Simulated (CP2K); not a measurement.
Runs of CP2K 2026.2 on NiTe2 (Melonite). It takes space group P-3m1 (No. 164, trigonal). Conventional cell: a = 3.861 Å, b = 3.861 Å, c = 5.297 Å, α = 90.00°, β = 90.00°, γ = 120.00°. Around Te (site symmetry 3m) lie 3 Ni at 2.59 Å. Ni (site symmetry -3m) is surrounded by 6 Te at 2.59 Å. 

```csv
task,level,potentials or basis,cell,k mesh,smearing,EPS_DEFAULT,EPS_SCF,k points reduced by the point group,MIXING METHOD,MIXING ALPHA,gap on the mesh (eV),pressure (GPa),moment (μB),largest force (eV/Å)
band structure,r2SCAN,"POTENTIAL_UZH Te GTH-SCAN-q6, Ni GTH-SCAN-q18; TZVP-MOLOPT-SCAN-GTH, TZVP-MOLOPT-SR-GTH basis",as given,8 × 8 × 5,fermi-dirac 0.05 eV,1.0E-10,1.0E-6,yes,PULAY_MIXING,0.4,none,(b),0.31,(a)
relaxation of cell and atoms,LDA,"GTH_POTENTIALS Te GTH-PADE-q6, Ni GTH-PADE-q18; TZVP-MOLOPT-PBE-GTH, TZVP-MOLOPT-SR-GTH basis",relaxed,6 × 6 × 4,fermi-dirac 0.05 eV,1.0E-9,5.0E-6,-,BROYDEN_MIXING,0.2,none,0.0,0.00,0.02
band structure,LDA,"GTH_POTENTIALS Te GTH-PADE-q6, Ni GTH-PADE-q18; TZVP-MOLOPT-PBE-GTH, TZVP-MOLOPT-SR-GTH basis",as given,8 × 8 × 5,fermi-dirac 0.05 eV,1.0E-9,1.0E-6,yes,PULAY_MIXING,0.4,none,-3.6,0.00,0.22
band structure,TASK,"POTENTIAL_UZH Te GTH-SCAN-q6, Ni GTH-SCAN-q18; TZVP-MOLOPT-SCAN-GTH, TZVP-MOLOPT-SR-GTH basis",as given,8 × 8 × 5,fermi-dirac 0.05 eV,1.0E-9,1.0E-6,yes,PULAY_MIXING,0.4,none,4.0,0.25,0.26
band structure,SCAN,"POTENTIAL_UZH Te GTH-SCAN-q6, Ni GTH-SCAN-q18; TZVP-MOLOPT-SCAN-GTH, TZVP-MOLOPT-SR-GTH basis",as given,8 × 8 × 5,fermi-dirac 0.01 eV,1.0E-9,1.0E-6,yes,PULAY_MIXING,0.4,none,1.6,0.32,0.02
```

Alike in all rows: spin collinear, ferromagnetic start.

Question: Estimate the missing entries.

Answer: (a) 0.06; (b) 1.3.

Caveats: the basis of atomic orbitals isn't converged, which shifts pressures, moduli and gaps; the potentials were made for another functional, which shifts forces and pressure (some runs).

A k mesh can miss the band edges, and the runs leave out spin-orbit coupling on Te.

A gap of «none» marks a metal or a gap under the smearing width.

Not every run made on this cell is shown here.

Wall time of the runs with 3 atoms in the input: LDA band structure, 45 s; r2SCAN band structure, 2.7 min; TASK band structure, 2.9 min; LDA cell relaxation, 7.6 min; SCAN band structure, 10 min. They ran on one thread of Arm Neoverse V1 or Arm Neoverse V2. Launch command of the longest: `OMP_NUM_THREADS=1 cp2k.psmp -i nite2_bands.inp -o nite2_bands.out`. This isn't a like-for-like benchmark. The hosts were shared, so the times are rough.
